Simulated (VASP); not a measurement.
Here is a VASP 6.6.1 calculation.

Contents of run.py:

```python
from ase import Atoms
from ase.calculators.vasp import Vasp
from ase.dft.dos import DOS

atoms = Atoms(
    ['V', 'O', 'O'],
    cell=[[2.512075, -1.533597, 0.0], [2.512075, 1.533597, 0.0], [-1.552908, 0.0, 4.803229]],
    scaled_positions=[[0.0, 0.0, 0.0], [0.261671, 0.261671, 0.79892], [0.738329, 0.738329, 0.20108]],
    pbc=True,
)
calc = Vasp(
    directory='calc',
    xc='pbe',
    pp='PBE',
    setups='gw',
    prec='Accurate',
    encut=550,
    ediff=1e-06,
    ismear=0,
    sigma=0.05,
    lreal=False,
    lasph=True,
    nelm=150,
    algo='Fast',
    isif=2,
    lwave=False,
    lcharg=False,
    ispin=2,
    lorbit=10,
    nupdown=4,
    lmaxmix=4,
    ldautype=2,
    ldauprint=1,
    ivdw=12,
    ldau_luj={'V': {'L': 2, 'U': 3.5, 'J': 0}},
    kpts=[10, 10, 6],
    gamma=True,
    magmom=[0.0, 0.0, 0.0],
)
atoms.calc = calc

print('energy (eV):', atoms.get_potential_energy())
print('free energy (eV):', atoms.get_potential_energy(force_consistent=True))
print('forces (eV/A):')
print(atoms.get_forces())
print('stress (eV/A^3, Voigt):', atoms.get_stress())
print('Fermi level (eV):', calc.get_fermi_level())
print('moment (muB):', atoms.get_magnetic_moment())
print('site moments (muB):', atoms.get_magnetic_moments())
dos = DOS(calc, width=0.05, window=(-10, 10), npts=201)
print('E - E_F (eV), DOS (1/eV)')
for e, g in zip(dos.get_energies(), dos.get_dos()):
    print(f'{e:8.3f} {g:10.4f}')
```

Potentials or basis: VASP PAW PBE potentials, release 64 (V_sv_GW, O_GW).

Launch:

```console
$ python run.py
```

Q: What does it give for the pressure?

A: 25.1 GPa.

Q: What does it give for the largest force?

A: 2.033 eV/Å.

Q: Predict the dispersion energy per atom.

A: -0.183 eV.

Eigenvalues of the final occupation matrices:
```csv
site,spin,trace,eigenvalues
site 1 d,1,2.40,0.12 0.15 0.46 0.84 0.84
site 1 d,2,0.32,0.02 0.03 0.04 0.10 0.13
```

Caveat: the moment is held away from its start; the total moment is fixed, so each spin has its own Fermi level; forces of over 1 eV/Å show positions far from the minimum, so gaps and moduli don't describe the material at rest.

The VASP run behind this (3 atoms in its input) took 4 min (wall time) on one MPI rank of Intel Xeon 6975P-C (Granite Rapids). The host was shared with other jobs.
